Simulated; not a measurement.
IrO2:

```
CELL_PARAMETERS angstrom
4.90337 0.00000 0.00000
0.00000 4.90337 0.00000
0.00000 0.00000 4.90337
ATOMIC_POSITIONS crystal
Ir 0.00000 0.00000 0.00000
Ir 0.00000 0.50000 0.50000
Ir 0.50000 0.00000 0.50000
Ir 0.50000 0.50000 0.00000
O 0.34987 0.34987 0.34987
O 0.65013 0.84987 0.15013
O 0.15013 0.65013 0.84987
O 0.84987 0.15013 0.65013
O 0.65013 0.65013 0.65013
O 0.34987 0.15013 0.84987
O 0.84987 0.34987 0.15013
O 0.15013 0.84987 0.34987
```

Measurements of this composition are mostly on another form, of space group No. 136.

* Program: an electronic-structure code
* Task: relaxation of cell and atoms
* Functional: RPBE
* Dispersion: D3(BJ)
* Potentials or basis: built-in PAW
* Cutoff: 420 eV (not typed: the program's choice for these potentials)
* k mesh: 6 × 6 × 6
* Occupations: fermi-dirac, width 0.05 eV
* Spin: no spin polarisation

At the start: volume 9.82 Å³/atom.

Q: Where does the relaxation end?

A: It ends after 6 steps and the volume is 9.34 Å³/atom (-4.9 %); space group Pa-3 (No. 205, to 0.05 Å).

Step by step:
| step | energy change (eV) | largest force (eV/Å) | volume (Å³) |
| --- | --- | --- | --- |
| 1 | 0.0000 | 0.0061 | 117.89 |
| 2 | -0.3033 | 0.0229 | 112.19 |
| 3 | -0.3034 | 0.0037 | 112.24 |
| 4 | -0.2816 | 0.0034 | 112.24 |
| 5 | -0.2824 | 0.0004 | 112.11 |
| 6 | -0.2820 | 0.0004 | 112.11 |

Final structure:
```
CELL_PARAMETERS angstrom
4.82182 0.00000 0.00000
0.00000 4.82182 0.00000
0.00000 0.00000 4.82182
ATOMIC_POSITIONS crystal
Ir 0.00000 0.00000 0.00000
Ir 0.00000 0.50000 0.50000
Ir 0.50000 0.00000 0.50000
Ir 0.50000 0.50000 0.00000
O 0.35201 0.35201 0.35201
O 0.64799 0.85201 0.14799
O 0.14799 0.64799 0.85201
O 0.85201 0.14799 0.64799
O 0.64799 0.64799 0.64799
O 0.35201 0.14799 0.85201
O 0.85201 0.35201 0.14799
O 0.14799 0.85201 0.35201
```

Caveat: the plane-wave basis is chosen anew once the cell has moved, so the energies of steps on either side of that aren't comparable; the pressure holds a Pulay correction of +0.8 GPa for the finite cutoff; pairwise dispersion overbinds metals, which lowers pressure and volume; the PAW data sets come from PBE, with cores solved anew for the run's functional, which leaves a small shift of forces and pressure.

A run of the RPBE+D3(BJ) cell relaxation behind this (12 atoms in its input) took 25 s on 4 threads of Arm Neoverse V1, with a peak memory of 0.58 GiB. Command: `dft run input.yaml --threads 4 --pin off --max-ram 11264MiB --backend cpu --events-out ev --progress --plain --runs-dir out`. The host was shared, so the time is rough. The program was a development build.
